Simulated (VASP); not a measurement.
BiClO:

```
Bi Cl O
1.0
     3.88551    0.00000    0.00000
     0.00000    3.88551    0.00000
     0.00000    0.00000    7.34890
Bi Cl O
2 2 2
Direct
  0.00000 0.50000 0.67096
  0.50000 0.00000 0.32904
  0.50000 0.00000 0.85280
  0.00000 0.50000 0.14720
  0.50000 0.50000 0.50000
  0.00000 0.00000 0.50000
```

* Program: VASP 6.6.1
* Task: relaxation of cell and atoms
* Functional: PBEsol
* Dispersion: D3(BJ)
* Potentials or basis: VASP PAW PBE potentials, release 64 (Bi_d, Cl, O)
* Cutoff: 600 eV
* k mesh: 7 × 7 × 4
* Occupations: fermi-dirac, width 0.05 eV
* Spin: no spin polarisation

At the start: pressure -2.4 GPa; volume 18.49 Å³/atom.

Task: How do energy, volume and symmetry change on relaxing?

Result: Over 13 steps the energy falls by 7.3 meV/atom and the volume is 17.67 Å³/atom (-4.4 %); space group P4/nmm (No. 129, to 0.05 Å).

The path:
```
step  energy change (eV)  largest force (eV/Å)  pressure (GPa)  volume (Å³)
   1              0.0000                0.1554           -2.41       110.95
   2             -0.0178                0.5035            1.61       106.54
   3             -0.0239                0.3879            0.20       107.98
   4             -0.0330                0.0866            0.04       107.41
   5             -0.0336                0.1024           -0.01       107.24
   6             -0.0369                0.0947           -0.11       107.10
   7             -0.0417                0.0707           -0.30       106.72
   8             -0.0420                0.0618           -0.35       106.59
   9             -0.0417                0.1090            0.67       105.46
  10             -0.0427                0.0550            0.10       106.07
  11             -0.0435                0.0299            0.06       105.96
  12             -0.0436                0.0341            0.04       105.92
  13             -0.0437                0.0020            0.02       106.01
```

Final structure:
```
Bi Cl O
1.0
     3.86165    0.00000    0.00000
     0.00000    3.86165    0.00000
     0.00000    0.00000    7.10912
Bi Cl O
2 2 2
Cartesian
  3.8616 1.9308 4.8155
  1.9308 0.0000 2.2937
  1.9308 0.0000 6.0992
  3.8616 1.9308 1.0099
  1.9308 1.9308 3.5546
  0.0000 0.0000 3.5546
```

The cell as given is a measured one (18.49 Å³/atom); PBEsol+D3(BJ) puts the equilibrium volume -4.4 % from it, thermal expansion not counted.

Caveat: the PAW data sets were made with another functional, which shifts forces and pressure a little.

The PBEsol+D3(BJ) cell relaxation behind this (6 atoms in its input) took 11 min on one MPI rank of Intel Xeon Platinum 8488C (Sapphire Rapids). The command was `mpirun -np 1 vasp_std > vasp.out`. The host was shared, so the time is rough.
